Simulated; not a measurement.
Input file:

```yaml
crystal:
  lattice:
    - [3.6470210656, 0.0, 0.0]
    - [0.0, 3.6470210656, 0.0]
    - [0.0, 0.0, 8.1843525975]
  atoms:
    - { symbol: Zr, position: [0.0, 0.5, 0.2621711127] }
    - { symbol: Zr, position: [0.5, 0.0, 0.7378288873] }
    - { symbol: Ge, position: [0.0, 0.0, 0.0] }
    - { symbol: Ge, position: [0.5, 0.5, 0.0] }
    - { symbol: Se, position: [0.0, 0.5, 0.6215042385] }
    - { symbol: Se, position: [0.5, 0.0, 0.3784957615] }
basis:
  ecutwfc: 500
kpoints:
  mp_grid: { grid: [10, 10, 4] }
hamiltonian:
  xc: r2scan
scf:
  occupations: { method: gaussian, width: 0.1 }
output:
  forces: true
  stress: true
  eigenvalues: true
relax:
  adjacent_minimum: "off"
  f_tol: 0.01
  max_steps: 30
  cell: { stress_tol: 0.1, fix: [volume] }
```

Launched with
```bash
dft run input.yaml --threads 1 --pin off --max-ram 2560MiB --backend cpu --events-out ev --progress --plain --runs-dir out
```

Level of theory: DFT r2SCAN, scalar-relativistic, plane waves, PAW.

Abridged output (iterations and final results):

```
SCF iter   1: F=—  HF=-27958.889470 eV  |F-HF|=—  |Δ(HF+E_count)|=         —  Δρ=9.29e-3  dr2=1.36e-1  dr2_τ=3.76e-2  ethr=1.77e-3  ⟨swp⟩=6.1  Hψ=11894  notcnv=0
SCF iter   2: F=—  HF=-27959.035580 eV  |F-HF|=—  |Δ(HF+E_count)|=   1.46e-1  Δρ=5.16e-3  dr2=4.05e-2  dr2_τ=1.37e-3  ethr=1.62e-4  ⟨swp⟩=2.0  Hψ=5819  notcnv=0  defer=135
SCF iter   3: F=—  HF=-27959.033231 eV  |F-HF|=—  |Δ(HF+E_count)|=   2.35e-3  Δρ=1.86e-3  dr2=4.54e-3  dr2_τ=3.01e-4  ethr=4.82e-5  ⟨swp⟩=2.0  Hψ=3796  notcnv=0  defer=135
SCF iter   4: F=—  HF=-27959.033625 eV  |F-HF|=—  |Δ(HF+E_count)|=   3.94e-4  Δρ=6.86e-4  dr2=9.54e-4  dr2_τ=1.81e-5  ethr=5.40e-6  ⟨swp⟩=2.0  Hψ=4586  notcnv=0  defer=135
SCF iter   5: F=—  HF=-27959.033727 eV  |F-HF|=—  |Δ(HF+E_count)|=   1.02e-4  Δρ=2.01e-4  dr2=1.37e-4  dr2_τ=2.28e-6  ethr=1.14e-6  ⟨swp⟩=2.3  Hψ=4377  notcnv=0  defer=135
SCF iter   6: F=—  HF=-27959.033724 eV  |F-HF|=—  |Δ(HF+E_count)|=   3.65e-6  Δρ=1.08e-4  dr2=4.07e-5  dr2_τ=4.49e-7  ethr=1.63e-7  ⟨swp⟩=2.0  Hψ=5600  notcnv=0  defer=135
SCF iter   7: F=—  HF=-27959.033723 eV  |F-HF|=—  |Δ(HF+E_count)|=   8.51e-7  Δρ=6.57e-5  dr2=7.25e-6  dr2_τ=2.19e-7  ethr=4.85e-8  ⟨swp⟩=2.0  Hψ=3979  notcnv=0  defer=135
SCF iter   8: F=—  HF=-27959.033724 eV  |F-HF|=—  |Δ(HF+E_count)|=   5.86e-7  Δρ=1.25e-5  dr2=4.73e-7  dr2_τ=1.54e-8  ethr=8.63e-9  ⟨swp⟩=2.1  Hψ=4202  notcnv=0  defer=135
SCF iter   9: F=-27959.033724 eV  HF=-27959.033724 eV  |F-HF|=1.19e-8  |Δ(HF+E_count)|=   1.27e-8  Δρ=3.55e-6  dr2=3.53e-8  dr2_τ=3.38e-10  ethr=1.19e-10  ⟨swp⟩=8.8  Hψ=12056  notcnv=0
SCF 1 converged in 9 iterations: F = -27959.033724 eV  dr2 = 3.53e-8
relax step   1: F+E_penalty+E_count = -27959.03372353 eV  Δ(F+E_penalty+E_count) = +0.000e0 eV  max|allowed force component| = 9.151e-2 eV/Å  Δτ_max = 0.0000 Å  P = +7.970 GPa  Ω = 108.858 Å³  fix = [volume]  reactions: volume +7.970 GPa (9 SCF iters, dr2 threshold 1.00e-7 eV, accepted)
Initial density: handed on by an earlier stage of this run
Initial wavefunctions: those handed on with the density
SCF iter   1: F=—  HF=-27958.978433 eV  |F-HF|=—  |Δ(HF+E_count)|=         —  Δρ=3.89e-3  dr2=1.31e-2  dr2_τ=8.34e-2  ethr=1.55e-5  ⟨swp⟩=2.0  Hψ=11437  notcnv=0
SCF iter   2: F=—  HF=-27959.022732 eV  |F-HF|=—  |Δ(HF+E_count)|=   4.43e-2  Δρ=2.21e-3  dr2=5.66e-3  dr2_τ=6.12e-5  ethr=1.55e-5  ⟨swp⟩=2.0  Hψ=6295  notcnv=0
SCF iter   3: F=—  HF=-27959.022492 eV  |F-HF|=—  |Δ(HF+E_count)|=   2.40e-4  Δρ=4.48e-4  dr2=6.03e-4  dr2_τ=1.73e-5  ethr=6.74e-6  ⟨swp⟩=2.0  Hψ=5705  notcnv=0
SCF iter   4: F=—  HF=-27959.022557 eV  |F-HF|=—  |Δ(HF+E_count)|=   6.52e-5  Δρ=2.14e-4  dr2=2.14e-4  dr2_τ=2.39e-6  ethr=7.18e-7  ⟨swp⟩=2.0  Hψ=5389  notcnv=0
SCF iter   5: F=—  HF=-27959.022546 eV  |F-HF|=—  |Δ(HF+E_count)|=   1.14e-5  Δρ=7.93e-5  dr2=2.51e-5  dr2_τ=7.04e-7  ethr=2.55e-7  ⟨swp⟩=2.0  Hψ=5730  notcnv=0
SCF iter   6: F=—  HF=-27959.022539 eV  |F-HF|=—  |Δ(HF+E_count)|=   7.24e-6  Δρ=4.68e-5  dr2=5.09e-6  dr2_τ=1.04e-7  ethr=2.98e-8  ⟨swp⟩=2.0  Hψ=5732  notcnv=0
SCF iter   7: F=—  HF=-27959.022540 eV  |F-HF|=—  |Δ(HF+E_count)|=   1.08e-6  Δρ=1.43e-5  dr2=6.24e-7  dr2_τ=1.37e-8  ethr=6.06e-9  ⟨swp⟩=2.0  Hψ=3851  notcnv=0
SCF iter   8: F=-27959.022540 eV  HF=-27959.022540 eV  |F-HF|=5.82e-8  |Δ(HF+E_count)|=   9.42e-8  Δρ=6.07e-6  dr2=6.08e-8  dr2_τ=7.80e-10  ethr=6.23e-10  ⟨swp⟩=4.3  Hψ=9739  notcnv=0
SCF 2 converged in 8 iterations: F = -27959.022540 eV  dr2 = 6.08e-8
relax step   2: F+E_penalty+E_count = -27959.02253968 eV  Δ(F+E_penalty+E_count) = +1.118e-2 eV  max|allowed force component| = 2.797e-1 eV/Å  Δτ_max = 0.0387 Å  P = +7.590 GPa  Ω = 108.858 Å³  fix = [volume]  (8 SCF iters, dr2 threshold 5.23e-7 eV, rejected (line search))
SCF iter   1: F=—  HF=-27959.012999 eV  |F-HF|=—  |Δ(HF+E_count)|=         —  Δρ=3.00e-3  dr2=7.21e-3  dr2_τ=4.12e-2  ethr=9.10e-6  ⟨swp⟩=2.0  Hψ=11397  notcnv=0
SCF iter   2: F=—  HF=-27959.035122 eV  |F-HF|=—  |Δ(HF+E_count)|=   2.21e-2  Δρ=1.69e-3  dr2=2.78e-3  dr2_τ=2.93e-5  ethr=8.59e-6  ⟨swp⟩=2.0  Hψ=5863  notcnv=0
SCF iter   3: F=—  HF=-27959.035045 eV  |F-HF|=—  |Δ(HF+E_count)|=   7.66e-5  Δρ=3.25e-4  dr2=2.50e-4  dr2_τ=8.66e-6  ethr=3.31e-6  ⟨swp⟩=2.0  Hψ=5483  notcnv=0
SCF iter   4: F=—  HF=-27959.035091 eV  |F-HF|=—  |Δ(HF+E_count)|=   4.60e-5  Δρ=1.46e-4  dr2=8.69e-5  dr2_τ=1.15e-6  ethr=2.98e-7  ⟨swp⟩=2.0  Hψ=5700  notcnv=0
SCF iter   5: F=—  HF=-27959.035089 eV  |F-HF|=—  |Δ(HF+E_count)|=   1.79e-6  Δρ=5.20e-5  dr2=1.32e-5  dr2_τ=4.86e-7  ethr=1.03e-7  ⟨swp⟩=2.0  Hψ=5731  notcnv=0
SCF iter   6: F=—  HF=-27959.035084 eV  |F-HF|=—  |Δ(HF+E_count)|=   5.25e-6  Δρ=3.06e-5  dr2=2.60e-6  dr2_τ=3.76e-8  ethr=1.57e-8  ⟨swp⟩=2.0  Hψ=5735  notcnv=0
SCF iter   7: F=—  HF=-27959.035086 eV  |F-HF|=—  |Δ(HF+E_count)|=   1.91e-6  Δρ=9.09e-6  dr2=2.88e-7  dr2_τ=3.83e-9  ethr=3.10e-9  ⟨swp⟩=2.0  Hψ=3846  notcnv=0
SCF iter   8: F=—  HF=-27959.035086 eV  |F-HF|=—  |Δ(HF+E_count)|=   3.32e-8  Δρ=3.77e-6  dr2=1.67e-8  dr2_τ=3.34e-10  ethr=3.43e-10  ⟨swp⟩=2.8  Hψ=4965  notcnv=0
SCF iter   9: F=—  HF=-27959.035086 eV  |F-HF|=—  |Δ(HF+E_count)|=  6.00e-10  Δρ=1.99e-6  dr2=5.80e-9  dr2_τ=1.26e-10  ethr=1.99e-11  ⟨swp⟩=2.0  Hψ=4729  notcnv=0
SCF iter  10: F=—  HF=-27959.035086 eV  |F-HF|=—  |Δ(HF+E_count)|=   1.95e-9  Δρ=5.95e-7  dr2=4.47e-10  dr2_τ=2.07e-11  ethr=6.91e-12  ⟨swp⟩=2.0  Hψ=4729  notcnv=0
SCF iter  11: F=-27959.035086 eV  HF=-27959.035086 eV  |F-HF|=0.00e0  |Δ(HF+E_count)|=  2.80e-10  Δρ=1.59e-7  dr2=3.27e-11  dr2_τ=1.83e-12  ethr=1.00e-12  ⟨swp⟩=4.0  Hψ=11416  notcnv=0
SCF 3 converged in 11 iterations: F = -27959.035086 eV  dr2 = 3.27e-11
relax step   3: F+E_penalty+E_count = -27959.03508591 eV  Δ(F+E_penalty+E_count) = -1.362e-3 eV  max|allowed force component| = 6.391e-3 eV/Å  Δτ_max = 0.0079 Å  P = +7.855 GPa  Ω = 108.858 Å³  energy of the carried Pulay correction = +1.299e-17 eV  fix = [volume]  reactions: volume +7.855 GPa (11 SCF iters, accepted)
Initial wavefunctions: pseudopotential atomic-orbital guess (no wavefunctions were taken with the density)
SCF iter   1: F=—  HF=-27959.035086 eV  |F-HF|=—  |Δ(HF+E_count)|=         —  Δρ=2.53e-6  dr2=7.73e-10  dr2_τ=6.96e-9  ethr=9.02e-9  ⟨swp⟩=3.5  Hψ=21534  notcnv=0
SCF iter   2: F=—  HF=-27959.035087 eV  |F-HF|=—  |Δ(HF+E_count)|=   1.37e-7  Δρ=1.35e-6  dr2=2.24e-10  dr2_τ=3.30e-10  ethr=1.00e-12  ⟨swp⟩=4.9  Hψ=17140  notcnv=0
SCF iter   3: F=-27959.035087 eV  HF=-27959.035087 eV  |F-HF|=0.00e0  |Δ(HF+E_count)|=  6.00e-10  Δρ=1.67e-7  dr2=8.23e-12  dr2_τ=1.61e-11  ethr=1.00e-12  ⟨swp⟩=4.0  Hψ=11401  notcnv=0
SCF 4 converged in 3 iterations: F = -27959.035087 eV  dr2 = 8.23e-12
SCF converged after 3 iterations
Free energy (F): -27959.035087 eV
Harris-Foulkes:  -27959.035087 eV  (|F-HF|=0.00e0)
Internal energy: -27959.028054 eV  (E = F + TS)
E sigma→0 (E₀):  -27959.031570 eV
Entropy (-TS):   -0.007032 eV (-1.172 meV/atom)
Fermi energy:    14.974557 eV
--- Per-component energies (eV) ---
  E_band       = -962.292522
  E_kinetic    = 1138.626747
  E_local      = -9437.648270  (includes V_loc(G=0)·N_el)
  E_nonlocal   = -193.502307
  E_hartree    = 4332.812691
  E_xc         = -655.032719
  E_vxc        = -780.773399  (∫ρ·V_xc dr)
  E_paw        = -13859.029366  (= ΣΔE_a)
  E_vpaw       = -397.125611  (= ΣTr[D̂ρ^β])
  E_aug_tail   = -0.000366  (compensation charges beyond the density's cutoff)
  E_vtau       = 42.505337  (kinetic-family band-sum trace: ∫τ·v_τ [+ j·A + Jᵃ·Aᵃ] dr)
  E_ewald      = -9279.223910
  E_core_change = -6.030555  (= ΣΔE_core)
  E_smearing   = -0.007032  (= −TS)
--- Forces (eV/Å), atoms counted from 1 ---
  atom   1  Zr     0.00000000     0.00000000     0.00257885
  atom   2  Zr     0.00000000     0.00000000    -0.00257885
  atom   3  Ge     0.00000000     0.00000000     0.00000000
  atom   4  Ge     0.00000000     0.00000000     0.00000000
  atom   5  Se     0.00000000     0.00000000    -0.00638504
  atom   6  Se     0.00000000     0.00000000     0.00638504
--- Stress (GPa, compression-positive) ---
        7.893800       0.000000       0.000000
        0.000000       7.893800       0.000000
        0.000000       0.000000       7.778727
  P = ⅓ Tr σ = 7.8554 GPa (78.554 kbar)
--- Band table (eV; the first three rows and the last of 63) ---
  k-point 0: bands = ["-36.4885", "-36.4879", "-34.3902", "-34.3873", "-34.3809", "-34.3793", "-34.3649", "-34.3649", "-34.3616", "-34.3616", "-34.3588", "-34.3575", "-13.9160", "-13.8663", "-13.8107", "-13.8107", "-13.8100", "-13.8100", "-10.6463", "-10.5113", "-10.3832", "-10.3489", "-10.3489", "-10.2555", "-10.2349", "-10.2349", "-10.1884", "-10.1399", "-1.0635", "0.5916", "1.9143", "8.9083", "9.4745", "10.7700", "10.7846", "10.7846", "11.9206", "11.9206", "12.4970", "12.9090", "12.9090", "13.9401", "14.9009", "15.2853", "16.1627", "16.2992", "16.2992", "16.3226", "18.2685", "19.0904", "19.0904"]
  k-point 1: bands = ["-36.4884", "-36.4880", "-34.3902", "-34.3873", "-34.3809", "-34.3793", "-34.3649", "-34.3649", "-34.3616", "-34.3616", "-34.3588", "-34.3575", "-13.9100", "-13.8723", "-13.8128", "-13.8128", "-13.8079", "-13.8079", "-10.6463", "-10.5113", "-10.3831", "-10.3489", "-10.3489", "-10.2555", "-10.2349", "-10.2349", "-10.1884", "-10.1399", "-1.0214", "0.4818", "1.9877", "8.4287", "10.3458", "10.7961", "10.8139", "10.8139", "11.8404", "11.8404", "12.3893", "12.9504", "12.9504", "13.2105", "15.1127", "15.5291", "16.1782", "16.3058", "16.4257", "16.4257", "17.9516", "18.8583", "18.8583"]
  k-point 2: bands = ["-36.4883", "-36.4881", "-34.3902", "-34.3873", "-34.3809", "-34.3793", "-34.3649", "-34.3649", "-34.3616", "-34.3616", "-34.3588", "-34.3575", "-13.9009", "-13.8816", "-13.8138", "-13.8138", "-13.8069", "-13.8069", "-10.6463", "-10.5114", "-10.3831", "-10.3489", "-10.3489", "-10.2555", "-10.2349", "-10.2349", "-10.1884", "-10.1399", "-0.9749", "0.3753", "2.0534", "8.1920", "10.8242", "10.8467", "10.8467", "11.5502", "11.7618", "11.7618", "11.9547", "12.2885", "12.9867", "12.9867", "15.3351", "15.8849", "16.1994", "16.2832", "16.5731", "16.5731", "17.4725", "18.6151", "18.6151"]
  k-point 62: bands = ["-36.4683", "-36.4683", "-34.3866", "-34.3866", "-34.3780", "-34.3780", "-34.3657", "-34.3657", "-34.3615", "-34.3615", "-34.3579", "-34.3579", "-13.9681", "-13.9681", "-13.9667", "-13.9667", "-13.8436", "-13.8436", "-10.4999", "-10.4999", "-10.3601", "-10.3601", "-10.3593", "-10.3593", "-10.2251", "-10.2251", "-10.1833", "-10.1833", "0.5565", "0.5565", "6.2637", "6.2637", "8.2974", "8.2974", "8.3113", "8.3113", "10.9230", "10.9230", "11.1217", "11.1217", "12.3593", "12.3593", "16.5318", "16.5318", "17.8864", "17.8864", "18.1283", "18.1283", "18.7286", "18.7286", "20.0062"]
--- Relaxed structure (3 steps of the walk, 2 accepted, 1 SCFs on fresh bases) ---
  F+E_penalty+E_count = -27959.03508655 eV   max|allowed force component| = 6.385e-3 eV/Å   (the final SCF, on the basis selected at the relaxed cell)
  cell:  # Å, volume = 108.8581 Å³
    - [3.64895408, 0.0, 0.0]
    - [0.0, 3.64895408, 0.0]
    - [0.0, 0.0, 8.17568364]
  atoms:
    - { symbol: Zr, position: [0.0, 0.5, 0.26310709] }
    - { symbol: Zr, position: [0.5, 0.0, 0.73689290] }
    - { symbol: Ge, position: [0.0, 0.0, 0.0] }
    - { symbol: Ge, position: [0.5, 0.5, 0.0] }
    - { symbol: Se, position: [0.0, 0.5, 0.62054270] }
    - { symbol: Se, position: [0.5, 0.0, 0.37945729] }
```

The relaxation met its thresholds.

The run took 3.1 min on 1 thread of Arm Neoverse V2, with other jobs on the host, peak memory 0.78 GiB.